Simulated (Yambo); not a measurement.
# AlP (F-43m) in Yambo: a series of runs, part 2 of 2

Yambo 5.3.0.

## 4. Optical spectrum, PBEsol (cell squeezed)

The input, optics1.in:

```
optics
chi
Chimod= "HARTREE"
% BndsRnXd
 1 | 29 |
%
NGsBlkXd= 3 Ry
% LongDrXd
 1 | 0 | 0 |
%
% QpntsRXd
 1 | 1 |
%
% EnRngeXd
 0 | 20 | eV
%
% DmRngeXd
 0.1 | 0.1 | eV
%
ETStpsXd= 200
```

The input, scf.in:

```
&CONTROL
  calculation = 'scf'
  prefix = 'pwscf'
  outdir = './tmp'
  pseudo_dir = './pseudo'
/
&SYSTEM
  ibrav = 0
  nat = 2
  ntyp = 2
  ecutwfc = 44
  nbnd = 9
  occupations = 'smearing'
  smearing = 'fd'
  degauss = 0.00367493
  force_symmorphic = .true.
/
&ELECTRONS
  conv_thr = 4d-10
  electron_maxstep = 120
  mixing_beta = 0.5
/
ATOMIC_SPECIES
P     30.9738 P.upf
Al    26.9815 Al.upf
CELL_PARAMETERS angstrom
   0.0000000000    2.6507908459    2.6507908459
   2.6507908459    0.0000000000    2.6507908459
   2.6507908459    2.6507908459    0.0000000000
ATOMIC_POSITIONS crystal
P      0.7500000000    0.7500000000    0.7500000000
Al     0.0000000000    0.0000000000    0.0000000000
K_POINTS automatic
8 8 8 0 0 0
```

The input, nscf.in:

```
&CONTROL
  calculation = 'nscf'
  prefix = 'pwscf'
  outdir = './tmp'
  pseudo_dir = './pseudo'
/
&SYSTEM
  ibrav = 0
  nat = 2
  ntyp = 2
  ecutwfc = 44
  nbnd = 124
  occupations = 'fixed'
  force_symmorphic = .true.
/
&ELECTRONS
  conv_thr = 1d-08
  diago_full_acc = .true.
  diago_thr_init = 1d-06
/
ATOMIC_SPECIES
P     30.9738 P.upf
Al    26.9815 Al.upf
CELL_PARAMETERS angstrom
   0.0000000000    2.6507908459    2.6507908459
   2.6507908459    0.0000000000    2.6507908459
   2.6507908459    2.6507908459    0.0000000000
ATOMIC_POSITIONS crystal
P      0.7500000000    0.7500000000    0.7500000000
Al     0.0000000000    0.0000000000    0.0000000000
K_POINTS automatic
6 6 6 0 0 0
```

Potentials or basis: PseudoDojo 0.4.1 SR PBEsol standard.

On the command line:

```
$ OMP_NUM_THREADS=1 pw.x -in scf.in > scf.out
$ OMP_NUM_THREADS=1 pw.x -in nscf.in > nscf.out
$ cd tmp/pwscf.save; p2y; mv SAVE ../..; cd ../..
$ OMP_NUM_THREADS=1 yambo
$ OMP_NUM_THREADS=1 yambo -F optics1.in -J optics1 -C optics1_out
```

Yambo's report:

```text
[... sections 02.01 to 02.04 as in the set-up run ...]

  [02.05] Energies & Occupations
  ==============================

  [X] === General ===
  [X] Electronic Temperature                        :  0.000000  0.000000 [eV K]
  [X] Bosonic    Temperature                        :  0.000000  0.000000 [eV K]
  [X] Finite Temperature mode                       : no
  [X] El. density                                   :  0.21475E+24 [cm-3]
  [X] Fermi Level                                   :  5.859384 [eV]

  [X] === Gaps and Widths ===
  [X] Conduction Band Min                           :  1.248903 [eV]
  [X] Valence Band Max                              :  0.000000 [eV]
  [X] Filled Bands                                  :   4
  [X] Empty Bands                                   :    5  124
  [X] Direct Gap                                    :  3.563907 [eV]
  [X] Direct Gap localized at k                     :  13
  [X] Indirect Gap                                  :  1.248903 [eV]
  [X] Indirect Gap between kpts                     :   1  13
  [X] Last valence band width                       :  2.999001 [eV]
  [X] 1st conduction band width                     :  3.378380 [eV]

 [03] Transferred momenta grid and indexing
 ==========================================

 IBZ Q-points                                      :  16
 BZ  Q-points                                      :  216

 K/Q-points units:
 rlu = crystal or reduced units; cc = cartesian coordinates; iku = interal k-units

 Q [ 1]         [rlu]:  0.000000  0.000000  0.000000
 Q [ 2]         [rlu]:  0.31253E-17  0.31253E-17  0.16667
 Q [ 3]         [rlu]:  0.62507E-17  0.62507E-17  0.33333
 Q [ 4]         [rlu]: -0.97577E-17 -0.97577E-17 -0.50000
 Q [ 5]         [rlu]:  0.27323E-16  0.16667      0.16667
 Q [ 6]         [rlu]:  0.30881E-16  0.16667      0.33333
 Q [ 7]         [rlu]: -0.10250E-16  0.16667      0.50000
 Q [ 8]         [rlu]: -0.97577E-17  0.16667     -0.33333
 Q [ 9]         [rlu]: -0.62507E-17  0.16667     -0.16667
 Q [10]         [rlu]:  0.54646E-16  0.33333      0.33333
 Q [11]         [rlu]: -0.69077E-16  0.33333      0.50000
 Q [12]         [rlu]:  0.20500E-16  0.33333     -0.33333
 Q [13]         [rlu]: -0.10410E-15 -0.50000     -0.50000
 Q [14]         [rlu]:  0.166667  0.333333  0.500000
 Q [15]         [rlu]:  0.166667  0.333333 -0.333333
 Q [16]         [rlu]:  0.166667 -0.500000 -0.333333

 [04] Dipoles
 ============

  [04.01] Setup: observables and procedures
  =========================================

  [WF-Oscillators/G space/Transverse up loader] Normalization (few states)  min/max  :  0.14786E-15   1.0000

  [WR./optics1//ndb.dipoles]------------------------------------------------------
   Brillouin Zone Q/K grids (IBZ/BZ)                :   16  216   16  216
   RL vectors                                       :  1759 [WF]
   Fragmentation                                    : yes
   Electronic Temperature                           :  0.000000 [K]
   Bosonic    Temperature                           :  0.000000 [K]
   DIP band range                                   :   1  29
   DIP band range limits                            :   4   5
   DIP e/h energy range                             : -1.000000 -1.000000 [eV]
   RL vectors in the sum                            :  1759
   [r,Vnl] included                                 : yes
   Bands ordered                                    : yes
[... 7 lines left out ...]
  [WARNING] In case H contains other non local terms, these are neglected

 [05] Optics
 ===========

 [X-CG] R(p) Tot o/o(of R):   1237  21600    100
```

o-optics1.eps_q1_inv_rpa_dyson:

```text
# Absorption @ Q(1):   1.00000000      0.00000000      0.00000000    [q->0 direction]
#
# [ X ] Hartree size                              :  27
# [GEN] GF Energies                               : Perdew, Burke & Ernzerhof SOL(X)+Perdew, Burke & Ernzerhof SOL(C)
# [GEN] Green`s Function                          : T-ordered
#
# [GEN] Gauge                                     : Length
# [GEN] [r,Vnl] included                          : yes
#
#    E[1] [eV]          Im(eps)            Re(eps)            Im(eps_o)          Re(eps_o)
#
        0.000000           0.152956           8.835825           0.185575           9.974124
        0.100503           0.153183           8.839245           0.185847           9.978174
        0.201005           0.153865           8.849524           0.186666           9.990348
        0.301508           0.155010           8.866727           0.188041           10.01072
        0.402010           0.156631           8.890958           0.189987           10.03943
        0.502513           0.158745           8.922371           0.192526           10.07664
[... 192 lines left out ...]
        19.89950           0.280296           0.213600           0.102576           0.174389
        20.00000           0.250347           0.146291           0.076080           0.197650
#
```

Hardware: 1 thread of Intel Xeon Platinum 8488C (Sapphire Rapids), shared host.

What came out:

| Quantity | Value |
| --- | --- |
| Band gap on the k mesh, mean-field level | 1.25 eV, indirect (least direct gap 3.56 eV) |
| Electronic dielectric constant along the field | 8.84 |
| Electronic dielectric constant along the field, independent particles | 9.97 |

Dielectric function (along the field direction of the input):
| energy (eV) | real part | imaginary part |
| --- | --- | --- |
| 0.30 | 8.87 | 0.16 |
| 0.90 | 9.12 | 0.17 |
| 1.61 | 9.84 | 0.23 |
| 2.31 | 11.33 | 0.37 |
| 3.02 | 14.82 | 0.88 |
| 3.62 | 22.39 | 5.96 |
| 4.32 | 3.64 | 19.84 |
| 5.03 | -14.74 | 13.77 |
| 5.73 | -3.45 | 11.22 |
| 6.33 | -1.86 | 4.96 |
| 7.04 | -1.41 | 4.21 |
| 7.74 | -4.83 | 6.64 |
| 8.44 | -4.21 | 3.97 |
| 9.05 | -4.05 | 2.40 |
| 9.75 | -2.24 | 1.12 |
| 10.45 | -1.53 | 1.29 |
| 11.16 | -1.64 | 0.78 |
| 11.76 | -1.04 | 1.16 |
| 12.46 | -0.81 | 0.52 |
| 13.17 | -0.45 | 0.98 |
| 13.87 | -0.58 | 0.49 |
| 14.47 | -0.78 | 0.50 |
| 15.18 | -0.31 | 0.25 |
| 15.88 | -0.15 | 0.33 |
| 16.58 | -0.06 | 0.26 |
| 17.19 | 0.04 | 0.19 |
| 17.89 | 0.18 | 0.30 |
| 18.59 | 0.22 | 0.24 |
| 19.30 | 0.13 | 0.29 |
| 20.00 | 0.15 | 0.25 |

Caveat: spectra need much finer meshes, so this one isn't converged; these spectra lack excitons. A k mesh can miss the band edges.

## 5. Optical spectrum by the Bethe-Salpeter equation, PBEsol (cell squeezed)

The input, bse2.in:

```
optics
bse
bss
rim_cut
em1s
RandQpts= 1000000
RandGvec= 50 RL
Chimod= "HARTREE"
% BndsRnXs
 1 | 29 |
%
NGsBlkXs= 5 Ry
% LongDrXs
 1 | 0 | 0 |
%
BSKmod= "SEX"
BSEmod= "retarded"
BSSmod= "d"
% BSEQptR
 1 | 1 |
%
% BSEBands
 3 | 6 |
%
BSENGexx= 20 Ry
BSENGBlk= 5 Ry
% BEnRange
 0 | 20 | eV
%
% BDmRange
 0.1 | 0.1 | eV
%
BEnSteps= 200
% BLongDir
 1 | 0 | 0 |
%
BSEprop= "abs"
WRbsWF
% KfnQP_E
 0.99 | 1.0 | 1.0 |
%
```

scf.in is that of step 4.

nscf.in is that of step 4.

Potentials or basis: PseudoDojo 0.4.1 SR PBEsol standard.

On the command line:

```
$ OMP_NUM_THREADS=1 pw.x -in scf.in > scf.out
$ OMP_NUM_THREADS=1 pw.x -in nscf.in > nscf.out
$ cd tmp/pwscf.save; p2y; mv SAVE ../..; cd ../..
$ OMP_NUM_THREADS=1 yambo
$ mkdir -p bse2; ln -s $PWD/g0w00/ndb.RIM bse2/
$ OMP_NUM_THREADS=1 yambo -F bse2.in -J bse2 -C bse2_out
$ OMP_NUM_THREADS=1 ypp -J bse2 -C bse2_out -e s -b 1
```

Yambo's report:

```text
[... sections 02.01 to 02.04 as in the set-up run ...]

  [02.05] Energies & Occupations
  ==============================

  [X] === General ===
  [X] Electronic Temperature                        :  0.000000  0.000000 [eV K]
  [X] Bosonic    Temperature                        :  0.000000  0.000000 [eV K]
  [X] Finite Temperature mode                       : no
  [X] El. density                                   :  0.21475E+24 [cm-3]
  [X] Fermi Level                                   :  5.859384 [eV]

  [X] === Gaps and Widths ===
  [X] Conduction Band Min                           :  1.248903 [eV]
  [X] Valence Band Max                              :  0.000000 [eV]
  [X] Filled Bands                                  :   4
  [X] Empty Bands                                   :    5  124
  [X] Direct Gap                                    :  3.563907 [eV]
  [X] Direct Gap localized at k                     :  13
  [X] Indirect Gap                                  :  1.248903 [eV]
  [X] Indirect Gap between kpts                     :   1  13
  [X] Last valence band width                       :  2.999001 [eV]
[... 298 lines left out ...]
    [K] Correlation                                  : yes [res]
    [K] Kernel`s coupling                            : no
    [K] Exchange                                     : no [cpl]
    [K] Correlation                                  : no [cpl]
    [K] W interaction is bare                        : no
    [K] ALDA kernel in R-space                       : no
    [K] RL vectors                                   :   387 [exchange]
    [K] RL vectors                                   :   65 [correlation]
    [K] E/h energy range                             : -1.000000 -1.000000 [eV]
    [K] Coupling range                               :  100.0000  100.0000 [o/o]
    [W] Interaction is diagonal                      : no
    [W] Matrix size                                  :   65
    [W] Bands                                        :   1  29
    [W] e/h energy range                             : -1.000000 -1.000000 [eV]
    [W] Poles                                        :  100.0000 [o/o]
    [W] RL vectors in the sum                        :  1759
    [W] [r,Vnl] included                             : yes
    [W] Field direction                              :  0.100000E-4   0.00000      0.00000
    [W] Coulomb Cutoff                               : none
    [W] Hxc Kernel                                   : HARTREE
    [RIM] RL components                              :   51 [col]
    [RIM] Random points                              :  1000000 [col]
    [SOC] Perturbative SOC                           : no
    [K] Kernel long-range exchange                   : BAR
    [BSS] Eigenstates included                       : yes
    [BSS] Field direction                            :  0.100000E-4   0.00000      0.00000
    [BSS] Eigenstates computed                       :   864
    [BSS] Number of BSE matrices                     :  1
```

o-bse2.exc_qpt1_E_sorted:

```text
# [K] Identifier                                  :   8710
# [K] Dimension                                   :   864
# [K] Bands                                       :   3   6
# [K] Exchange                                    : yes [res]
# [K] Correlation                                 : yes [res]
# [K] Kernel`s coupling                           : no
# [K] Exchange                                    : no [cpl]
# [K] Correlation                                 : no [cpl]
[... 28 lines left out ...]
#
     4.33397679        0.940225945E-7      1.00000000
     4.33434619        0.113561134E-4      2.00000000
     4.33470634        0.131565217E-5      3.00000000
     4.34076183        0.146277554E-1      4.00000000
     4.34114293        0.475080173         5.00000000
     4.34166188        0.329763155E-1      6.00000000
[... 35 lines left out ...]
     4.74751601        0.200557516E-3      42.0000000
     4.74859751        0.349772284E-1      43.0000000
[... 823 further lines ...]
```

What came out:

```yaml
Band_gap_on_the_k_mesh_mean-field_level: 1.25 eV, indirect (least direct gap 3.56 eV)
Exciton_binding_energy: 0.22 eV
Lowest_exciton_energy: 4.33 eV
Lowest_bright_exciton_energy: 4.34 eV
```

Dielectric function (along the field direction of the input):
```
energy (eV)  real part  imaginary part
       0.30       7.95            0.02
       1.31       8.44            0.09
       2.31       9.88            0.22
       3.32      13.92            0.72
       4.42      35.05           26.98
       5.43     -18.17           22.97
       6.43      -5.58            5.22
       7.54      -4.93            4.00
       8.54      -4.90            1.80
       9.55      -2.57            0.18
      10.65      -1.39            0.07
      11.66      -0.88            0.05
      12.66      -0.49            0.03
      13.77      -0.21            0.02
      14.77      -0.02            0.02
      15.78       0.13            0.01
      16.88       0.25            0.01
      17.89       0.35            0.01
      18.89       0.42            0.01
      20.00       0.49            0.01
```

Lowest exciton energies (eV): 4.33, 4.33, 4.33, 4.34, 4.34, 4.34, 4.58, 4.58

Excitons:
| energy (eV) | strength (relative to the strongest) |
| --- | --- |
| 4.334 | 9.4e-08 |
| 4.334 | 1.1e-05 |
| 4.335 | 1.3e-06 |
| 4.341 | 0.015 |
| 4.341 | 0.48 |
| 4.342 | 0.033 |
| 4.580 | 0.55 |
| 4.581 | 1 |
| 4.588 | 0.59 |
| 4.616 | 0.00011 |
| 4.616 | 5e-05 |
| 4.617 | 5.3e-07 |

Caveat: the scissor is the correction of the direct gap in an earlier G0W0 run on the same states; exciton energies and binding change strongly with the k mesh and aren't converged on this one; spectra need much finer meshes, so this one isn't converged.
